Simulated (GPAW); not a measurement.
# ZrS (Fm-3m) in GPAW: further runs

One crystal, ZrS, is run at these levels: LDA, PBEsol; tasks: relaxation of cell and atoms.

All numbers are computed with GPAW 26.7.0; they aren't measurements. Logs are shortened: lines on timing, memory, paths and dates and some standing lists are left out, and cuts for length are marked. The log counts tension as positive stress, the text compression.

## Step 1: Starting point

The structure is cubic, space group Fm-3m (No. 225). The conventional cell has a = 5.250 Å, b = 5.250 Å, c = 5.250 Å, α = 90.00°, β = 90.00°, γ = 90.00°. Zr (site symmetry m-3m) is surrounded by 6 S at 2.62 Å. S (site symmetry m-3m) is surrounded by 6 Zr at 2.62 Å.

## Step 2: Relaxation of cell and atoms, LDA

run.py reads:

```python
from ase.filters import FrechetCellFilter
from ase.io import read, write
from ase.optimize import FIRE
from gpaw import GPAW, PW

atoms = read('ZrS.xyz')

calc = GPAW(mode=PW(600),
            xc='LDA',
            kpts={'size': (9, 9, 9), 'gamma': True},
            occupations={'name': 'fermi-dirac', 'width': 0.05},
            nbands=19,
            convergence={'density': 1e-05, 'forces': 0.0001},
            maxiter=150,
            txt='gpaw.txt')
atoms.calc = calc
opt = FIRE(FrechetCellFilter(atoms), trajectory='relax.traj', logfile='-')
done = opt.run(fmax=0.02, steps=40)
calc.write('gs.gpw')
write('result.traj', atoms)
print('Converged:', done)
print('Cell:', atoms.cell.cellpar().round(4))
print('Volume:', round(atoms.get_volume(), 4))
print(atoms.get_scaled_positions().round(5))
```

ZrS.xyz reads:

```xyz
2
Lattice="0.0000000000 2.6250000000 2.6250000000 2.6250000000 0.0000000000 2.6250000000 2.6250000000 2.6250000000 0.0000000000" Properties=species:S:1:pos:R:3 pbc="T T T"
Zr     0.0000000000      0.0000000000      0.0000000000
S      2.6250000000      2.6250000000      2.6250000000
```

Potentials or basis: the program's PAW data sets (release 1.2.1) made for this functional, pw.

Started as:

```bash
> OMP_NUM_THREADS=1 python run.py
```

gpaw.txt:

```text
__  _  _
 | _ |_)|_||  |
 |__||  | ||/\| - 26.7.0

Input parameters:
  mode=PW(ecut=600.0),
  convergence={'density': 1e-05, 'forces': 0.0001},
  kpts=MonkhorstPack(size=(9, 9, 9), gamma=True),
  maxiter=150,
  nbands=19,
  occupations=Occupations(name='fermi-dirac', width=0.05),
  xc=XC(name='LDA')

Diagonalizing LCAO Hamiltonian
Converting LCAO to pw mode

               S

       Zr

Atoms  # Å, Bohr magnetons
|   | symbol |        x |        y |        z |    initial magnetic moments |
|---|--------|----------|----------|----------|-----------------------------|
| 0 |     Zr | 0.000000 | 0.000000 | 0.000000 | ( 0.0000,  0.0000,  0.0000) |
| 1 |      S | 2.625000 | 2.625000 | 2.625000 | ( 0.0000,  0.0000,  0.0000) |

Unit cell  # Å
| periodic |        x |        y |        z |  lengths |    angles |
|----------|----------|----------|----------|----------|-----------|
|      yes | 0.000000 | 2.625000 | 2.625000 | 3.712311 | 60.000000 |
|      yes | 2.625000 | 0.000000 | 2.625000 | 3.712311 | 60.000000 |
|      yes | 2.625000 | 2.625000 | 0.000000 | 3.712311 | 60.000000 |

Number of symmetries: 48
Symmetry operations  # r_c * U_cc + t_c -> r_c
|    | kind |            matrix            |
|----|------|------------------------------|
|  0 |  σ   |  1, 0, 0,  1, 0,-1,  1,-1, 0 |
|  1 |  C2  |  1, 0, 0,  1,-1, 0,  1, 0,-1 |
|  2 |  E   |  1, 0, 0,  0, 1, 0,  0, 0, 1 |
|  3 |  σ   |  1, 0, 0,  0, 0, 1,  0, 1, 0 |
|  4 |  C4  |  1, 0,-1,  1, 0, 0,  1,-1, 0 |
|  5 |  S6  |  1, 0,-1,  1,-1, 0,  1, 0, 0 |
|  6 |  σ   |  1, 0,-1,  0, 1,-1,  0, 0,-1 |
|  7 |  C3  |  1, 0,-1,  0, 0,-1,  0, 1,-1 |
|  8 |  S6  |  1,-1, 0,  1, 0, 0,  1, 0,-1 |
[... 225 lines left out ...]
No gap
No difference between direct/indirect transitions

Stress tensor  # eV/Ang^3
|         x |        y |         z |
|-----------|----------|-----------|
|  0.061211 | 0.000000 | -0.000000 |
|  0.000000 | 0.061211 |  0.000000 |
| -0.000000 | 0.000000 |  0.061211 |

Forces  # eV/Ang
|       x |        y |       z |
|---------|----------|---------|
| 0.00000 |  0.00000 | 0.00000 |  # Zr   0
| 0.00000 | -0.00000 | 0.00000 |  # S    1
[... 5 lines left out ...]
       Zr

Atoms  # Å, Bohr magnetons
|   | symbol |        x |         y |        z |    initial magnetic moments |
|---|--------|----------|-----------|----------|-----------------------------|
| 0 |     Zr | 0.000000 | -0.000000 | 0.000000 | ( 0.0000,  0.0000,  0.0000) |
| 1 |      S | 2.610508 |  2.610508 | 2.610508 | ( 0.0000,  0.0000,  0.0000) |

Unit cell  # Å
| periodic |         x |         y |         z |  lengths |    angles |
|----------|-----------|-----------|-----------|----------|-----------|
|      yes | -0.000000 |  2.610508 |  2.610508 | 3.691817 | 60.000000 |
|      yes |  2.610508 | -0.000000 |  2.610508 | 3.691817 | 60.000000 |
|      yes |  2.610508 |  2.610508 | -0.000000 | 3.691817 | 60.000000 |
[... 259 lines left out ...]
       Zr

Atoms  # Å, Bohr magnetons
|   | symbol |        x |         y |        z |    initial magnetic moments |
|---|--------|----------|-----------|----------|-----------------------------|
| 0 |     Zr | 0.000000 | -0.000000 | 0.000000 | ( 0.0000,  0.0000,  0.0000) |
| 1 |      S | 2.584770 |  2.584770 | 2.584770 | ( 0.0000,  0.0000,  0.0000) |

Unit cell  # Å
| periodic |         x |         y |        z |  lengths |    angles |
|----------|-----------|-----------|----------|----------|-----------|
|      yes | -0.000000 |  2.584770 | 2.584770 | 3.655416 | 60.000000 |
|      yes |  2.584770 | -0.000000 | 2.584770 | 3.655416 | 60.000000 |
|      yes |  2.584770 |  2.584770 | 0.000000 | 3.655416 | 60.000000 |

Number of symmetries: 48
Symmetry operations  # r_c * U_cc + t_c -> r_c
|    | kind |            matrix            |
|----|------|------------------------------|
|  0 |  σ   |  1, 0, 0,  1, 0,-1,  1,-1, 0 |
|  1 |  C2  |  1, 0, 0,  1,-1, 0,  1, 0,-1 |
|  2 |  E   |  1, 0, 0,  0, 1, 0,  0, 0, 1 |
|  3 |  σ   |  1, 0, 0,  0, 0, 1,  0, 1, 0 |
|  4 |  C4  |  1, 0,-1,  1, 0, 0,  1,-1, 0 |
|  5 |  S6  |  1, 0,-1,  1,-1, 0,  1, 0, 0 |
|  6 |  σ   |  1, 0,-1,  0, 1,-1,  0, 0,-1 |
|  7 |  C3  |  1, 0,-1,  0, 0,-1,  0, 1,-1 |
|  8 |  S6  |  1,-1, 0,  1, 0, 0,  1, 0,-1 |
[... 247 lines left out ...]
Atoms  # Å, Bohr magnetons
|   | symbol |        x |         y |         z |    initial magnetic moments |
|---|--------|----------|-----------|-----------|-----------------------------|
| 0 |     Zr | 0.000000 | -0.000000 | -0.000000 | ( 0.0000,  0.0000,  0.0000) |
| 1 |      S | 2.553755 |  2.553755 |  2.553755 | ( 0.0000,  0.0000,  0.0000) |

Unit cell  # Å
| periodic |         x |        y |        z |  lengths |    angles |
|----------|-----------|----------|----------|----------|-----------|
|      yes | -0.000000 | 2.553755 | 2.553755 | 3.611555 | 60.000000 |
|      yes |  2.553755 | 0.000000 | 2.553755 | 3.611555 | 60.000000 |
|      yes |  2.553755 | 2.553755 | 0.000000 | 3.611555 | 60.000000 |

Number of symmetries: 48
Symmetry operations  # r_c * U_cc + t_c -> r_c
|    | kind |            matrix            |
|----|------|------------------------------|
|  0 |  σ   |  1, 0, 0,  1, 0,-1,  1,-1, 0 |
|  1 |  C2  |  1, 0, 0,  1,-1, 0,  1, 0,-1 |
|  2 |  E   |  1, 0, 0,  0, 1, 0,  0, 0, 1 |
|  3 |  σ   |  1, 0, 0,  0, 0, 1,  0, 1, 0 |
|  4 |  C4  |  1, 0,-1,  1, 0, 0,  1,-1, 0 |
|  5 |  S6  |  1, 0,-1,  1,-1, 0,  1, 0, 0 |
|  6 |  σ   |  1, 0,-1,  0, 1,-1,  0, 0,-1 |
|  7 |  C3  |  1, 0,-1,  0, 0,-1,  0, 1,-1 |
|  8 |  S6  |  1,-1, 0,  1, 0, 0,  1, 0,-1 |
[... 1580 lines left out ...]
Stress tensor  # eV/Ang^3
|         x |         y |         z |
|-----------|-----------|-----------|
| -0.001732 | -0.000000 | -0.000000 |
| -0.000000 | -0.001732 | -0.000000 |
| -0.000000 | -0.000000 | -0.001732 |

Forces  # eV/Ang
|        x |       y |       z |
|----------|---------|---------|
| -0.00000 | 0.00000 | 0.00000 |  # Zr   0
| -0.00000 | 0.00000 | 0.00000 |  # S    1

Interpolating wave functions to new cell

               S

       Zr

Atoms  # Å, Bohr magnetons
|   | symbol |        x |         y |         z |    initial magnetic moments |
|---|--------|----------|-----------|-----------|-----------------------------|
| 0 |     Zr | 0.000000 | -0.000000 | -0.000000 | ( 0.0000,  0.0000,  0.0000) |
| 1 |      S | 2.561969 |  2.561969 |  2.561969 | ( 0.0000,  0.0000,  0.0000) |

Unit cell  # Å
| periodic |         x |         y |        z |  lengths |    angles |
|----------|-----------|-----------|----------|----------|-----------|
|      yes | -0.000000 |  2.561969 | 2.561969 | 3.623172 | 60.000000 |
|      yes |  2.561969 | -0.000000 | 2.561969 | 3.623172 | 60.000000 |
|      yes |  2.561969 |  2.561969 | 0.000000 | 3.623172 | 60.000000 |

Number of symmetries: 48
Symmetry operations  # r_c * U_cc + t_c -> r_c
|    | kind |            matrix            |
|----|------|------------------------------|
|  0 |  σ   |  1, 0, 0,  1, 0,-1,  1,-1, 0 |
|  1 |  C2  |  1, 0, 0,  1,-1, 0,  1, 0,-1 |
|  2 |  E   |  1, 0, 0,  0, 1, 0,  0, 0, 1 |
|  3 |  σ   |  1, 0, 0,  0, 0, 1,  0, 1, 0 |
|  4 |  C4  |  1, 0,-1,  1, 0, 0,  1,-1, 0 |
|  5 |  S6  |  1, 0,-1,  1,-1, 0,  1, 0, 0 |
|  6 |  σ   |  1, 0,-1,  0, 1,-1,  0, 0,-1 |
|  7 |  C3  |  1, 0,-1,  0, 0,-1,  0, 1,-1 |
|  8 |  S6  |  1,-1, 0,  1, 0, 0,  1, 0,-1 |
[... 233 lines left out ...]
Forces  # eV/Ang
|       x |        y |       z |
|---------|----------|---------|
| 0.00000 |  0.00000 | 0.00000 |  # Zr   0
| 0.00000 | -0.00000 | 0.00000 |  # S    1

# Writing to gs.gpw (mode='')
```

It took 1.9 min on 1 thread of Arm Neoverse V2, shared host; peak memory 0.25 GiB.

What came out:

```
Free energy                            : -16.1135 eV
Relaxed volume                         : 16.82 Å³/atom
Relaxed cell                           : a = 3.623 Å, b = 3.623 Å, c = 3.623 Å, α = 60.00°, β = 60.00°, γ = 60.00°
Space group after relaxing (to 0.05 Å) : Fm-3m (No. 225)
Energy gained by relaxing              : 41.1 meV/atom
Ionic steps                            : 10
Pressure after relaxing                : -0.1 GPa
Band gap on the k mesh                 : none (metal or under the smearing width)
```

Step by step:
| step | energy change (eV) | largest force (eV/Å) | pressure (GPa) | volume (Å³) |
| --- | --- | --- | --- | --- |
| 1 | 0.0000 | 0.0000 | -9.81 | 36.18 |
| 2 | -0.0326 | 0.0000 | -7.88 | 35.58 |
| 3 | -0.0709 | 0.0000 | -4.01 | 34.54 |
| 4 | -0.0806 | 0.0000 | 1.46 | 33.31 |
| 5 | -0.0807 | 0.0000 | 1.37 | 33.33 |
| 6 | -0.0811 | 0.0000 | 1.19 | 33.37 |
| 7 | -0.0814 | 0.0000 | 0.93 | 33.42 |
| 8 | -0.0818 | 0.0000 | 0.62 | 33.48 |
| 9 | -0.0821 | 0.0000 | 0.28 | 33.56 |
| 10 | -0.0822 | 0.0000 | -0.08 | 33.63 |

Final structure:
```xyz
2
Lattice="0.0000 2.5620 2.5620 2.5620 0.0000 2.5620 2.5620 2.5620 0.0000" Properties=species:S:1:pos:R:3 pbc="T T T"
Zr    0.0000    0.0000    0.0000
S     2.5620    2.5620    2.5620
```

Caveat: the real-space grid changes only in steps as the cell moves. LDA usually gives volumes a few per cent too small.

(Continued in part 2 of 2.)
